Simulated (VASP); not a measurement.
Crystal: CsI.

```xyz
2
Lattice="0.0000 3.9051 3.9051 3.9051 0.0000 3.9051 3.9051 3.9051 0.0000" Properties=species:S:1:pos:R:3 pbc="T T T"
Cs    0.0000    0.0000    0.0000
I     3.9051    3.9051    3.9051
```

The cell comes from a database or a generator and needn't be the stable form of this composition.

```yaml
Program: VASP 6.6.1
Task: relaxation of cell and atoms
Functional: PBEsol
Potentials_or_basis: VASP PAW PBE potentials, release 64 (Cs_sv, I)
Cutoff: 600 eV
k_mesh: 6 × 6 × 6
Occupations: gaussian, width 0.02 eV
Spin: no spin polarisation
```

At the start: pressure -0.5 GPa; volume 59.55 Å³/atom.

Q: Where does the relaxation end?

A: Over 4 steps the energy falls by 6.6 meV/atom and the volume is 55.86 Å³/atom (-6.2 %); space group Fm-3m (No. 225, to 0.05 Å).

The path:
```
step  energy change (eV)  largest force (eV/Å)  pressure (GPa)  volume (Å³)
   1              0.0000                0.0000           -0.53       119.10
   2             -0.0090                0.0000           -0.32       115.75
   3             -0.0130                0.0000           -0.06       112.41
   4             -0.0131                0.0000            0.00       111.73
```

Final structure:
```cif
data_structure
_symmetry_space_group_name_H-M 'P 1'
_symmetry_Int_Tables_number 1
_cell_length_a 5.4062
_cell_length_b 5.4062
_cell_length_c 5.4062
_cell_angle_alpha 60.000
_cell_angle_beta 60.000
_cell_angle_gamma 60.000
_cell_volume 111.73
loop_
_atom_site_label
_atom_site_type_symbol
_atom_site_fract_x
_atom_site_fract_y
_atom_site_fract_z
_atom_site_occupancy
Cs1 Cs 0.00000 0.00000 0.00000 1
I1 I 0.50000 0.50000 0.50000 1
```

Caveat: the PAW data sets were made with another functional, which shifts forces and pressure a little.

Timing: the PBEsol cell relaxation behind this (2 atoms in its input) took 3 min on one MPI rank of Intel Xeon Platinum 8259CL (Skylake/Cascade Lake). Command: `mpirun -np 1 vasp_std > vasp.out`. The host was shared with other jobs, which can slow a run.
